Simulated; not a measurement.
Crystal: MnAu2.

```xyz
3
Lattice="-1.6815 1.6815 4.2960 1.6815 -1.6815 4.2960 1.6815 1.6815 -4.2960" Properties=species:S:1:pos:R:3 pbc="T T T"
Au    0.0000    0.0000    5.5848
Au    0.0000    0.0000    3.0072
Mn    0.0000    0.0000    0.0000
```

Base run:

```yaml
Program: an electronic-structure code
Functional: PBE
Potentials_or_basis: built-in PAW
Cutoff: "420 eV (not typed: the program's choice for these potentials)"
k_mesh: 11 × 11 × 11
Occupations: fermi-dirac, width 0.05 eV
Spin: no spin polarisation
```

Its results: band gap on the k mesh none (metal or under the smearing width); pressure -2.0 GPa; largest force 1.804 eV/Å.

Task: The run is repeated on the same cell with these changes: spin from no spin polarisation to collinear spin, random start. What comes out?

Result: Band gap on the k mesh none (metal or under the smearing width); pressure 9.1 GPa; net moment -4.01 μB per cell; site moments Au -0.08; Mn -3.81 μB; largest force 2.111 eV/Å.

Caveats: forces of over 1 eV/Å show positions far from the minimum, so gaps and moduli don't describe the material at rest.

Time and hardware: of two timed runs behind this (PBE single point; inputs of 3 atoms), the shorter took 2.9 s of wall time and the longer 10 s, on 2 threads of Intel Xeon Platinum 8488C (Sapphire Rapids). The hosts were shared with other jobs. The program was a development build.
